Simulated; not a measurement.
# TiBr3: the cost of one run

Program: an electronic-structure code. Level of theory: DFT r2SCAN, PAW, plane waves, scalar-relativistic. These are calculated values, not measurements.

1 further run of the same task is left out (it didn't finish).

**1. The structure to begin with**

It takes space group R-3 (No. 148, trigonal). Conventional cell: a = 6.478 Å, b = 6.478 Å, c = 18.632 Å, α = 90.00°, β = 90.00°, γ = 120.00°. Around Br (site symmetry 1) lie 2 Ti at 2.58 Å. Ti (site symmetry 3) is surrounded by 6 Br at 2.58 Å.

Coordinates:

```
Br Ti
1.0
     3.23900    1.87004    6.21067
    -3.23900    1.87004    6.21067
     0.00000   -3.74008    6.21067
Br Ti
6 2
Direct
  0.92090 0.57210 0.26790
  0.57210 0.26790 0.92090
  0.26790 0.92090 0.57210
  0.07910 0.42790 0.73210
  0.42790 0.73210 0.07910
  0.73210 0.07910 0.42790
  0.66640 0.66640 0.66640
  0.33360 0.33360 0.33360
```

In tables a label like Ti8 counts atoms in the order of input.yaml; a structure file may count by element.

First come: parallel moments, plain SCF; opposed moments +-, plain SCF; no spin polarisation; spin on, no moments given (the program may seed its own), plain SCF. What is tried next depends on their ends.

A plain SCF has the search for lower states switched off and ends at the first converged state. The default search runs further SCF cycles only where the state itself hints at a lower one. With a search on, the program may also reshape the start on open shells. 

The total moment includes the space between the atomic spheres.

**2. Parallel moments, plain SCF**

Contents of input.yaml:

```yaml
crystal:
  lattice:
    - [3.23900161, 1.87003845, 6.21067]
    - [-3.23900161, 1.87003845, 6.21067]
    - [0.0, -3.7400769, 6.21067]
  atoms:
    - { symbol: Br, position: [0.9209, 0.5721, 0.2679] }
    - { symbol: Br, position: [0.5721, 0.2679, 0.9209] }
    - { symbol: Br, position: [0.2679, 0.9209, 0.5721] }
    - { symbol: Br, position: [0.0791, 0.4279, 0.7321] }
    - { symbol: Br, position: [0.4279, 0.7321, 0.0791] }
    - { symbol: Br, position: [0.7321, 0.0791, 0.4279] }
    - { symbol: Ti, position: [0.6664, 0.6664, 0.6664], spin: 1.0 }
    - { symbol: Ti, position: [0.3336, 0.3336, 0.3336], spin: 1.0 }
magnetization:
  spin_polarized: true
hamiltonian:
  xc: r2scan
  pseudopotentials: { kind: paw }
basis:
  ecutwfc: 500
kpoints:
  mp_grid: { grid: [4, 4, 4] }
scf:
  occupations: { method: gaussian, width: 0.02 }
  lower_state_search: "off"
output:
  forces: true
  stress: true
```

What time and memory should one allow on 2 threads of an x86-64 CPU, shared host?

About 36 s, with a peak of 1.5 GiB.
